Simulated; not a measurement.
**K2S: the effect of functional**

K2S:

```
CELL_PARAMETERS angstrom
0.00000 3.65684 3.65684
3.65684 0.00000 3.65684
3.65684 3.65684 0.00000
ATOMIC_POSITIONS crystal
K 0.25000 0.25000 0.25000
K 0.75000 0.75000 0.75000
S 0.00000 0.00000 0.00000
```

The cell is a database's computed one.

The cell isn't the ideal one: volume scaled by 0.96.

Alike in all runs:

| Property | Result |
| --- | --- |
| Program | unnamed code |
| Task | single point |
| Potentials or basis | built-in PAW |
| k mesh | 6 × 6 × 6 |
| Occupations | fermi-dirac, width 0.05 eV |
| Spin | no spin polarisation |

**Question.** One run gave: gap on the mesh 2.37 eV; pressure 0.2 GPa. Which functional did it use?
A. PBEsol
B. LDA
C. r2SCAN

**Answer.** A.

```tsv
functional	cutoff	gap on the mesh (eV)	pressure (GPa)
LDA	420 eV (not typed: the program's choice for these potentials)	2.19	-1.1
PBEsol	420 eV (not typed: the program's choice for these potentials)	2.37	0.2
r2SCAN	500 eV (not typed: the program's choice for these potentials)	2.85	0.8
```

Caveats: the PAW data sets come from PBE, with cores solved anew for the run's functional, which leaves a small shift of forces and pressure.

A k mesh can miss the band edges.

Wall times with 3 atoms in the input: PBEsol single point, 0.8 s; LDA single point, 0.91 s; r2SCAN single point, 2.3 s. They ran on 2 threads of Arm Neoverse V2. Each time covers all that its run computed. The hosts were shared, so the times are rough. The program was a development build.
